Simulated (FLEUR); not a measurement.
**NbRh: equation of state with SCAN**

Crystal: NbRh.

```
Rh Nb
1.0
     2.84200    0.00000    0.00000
     0.00000    2.84200    0.00000
     0.00000    0.00000    3.80900
Rh Nb
1 1
Direct
  0.50000 0.50000 0.50000
  0.00000 0.00000 0.00000
```

```
Program                  : FLEUR MaX-R8.1 (later development tree)
Task                     : equation of state
Functional               : SCAN
Potentials or basis      : all-electron
Basis                    : FLAPW
Kmax                     : 4.17 1/bohr
k mesh                   : 9 × 9 × 7
Occupations              : fermi-dirac, width 0.05 eV
Spin                     : no spin polarisation
Gmax                     : 12.9 1/bohr
Muffin-tin radii         : Rh 2.35, Nb 2.35 bohr
lmax                     : Rh 10, Nb 10
lnonsphr                 : Rh 10, Nb 10
Local orbitals a species : Rh 5, Nb 5
```

| Item | Value |
| --- | --- |
| Equilibrium volume | 15.47 Å³/atom |
| Bulk modulus at fixed shape and positions | 244 GPa |

Energy against volume, from the lowest point:
```csv
volume (Å³/atom),energy (meV/atom)
14.460,56.66
14.767,26.17
15.383,0.00
15.998,12.47
16.306,30.75
```

Caveat: the meta-GGA is that of a development version, with a GGA for the radial functions and cores and without core tails; the cell was scaled at fixed shape and fractional positions, which overstates the stiffness of a crystal with free parameters, most of all of layers and chains.
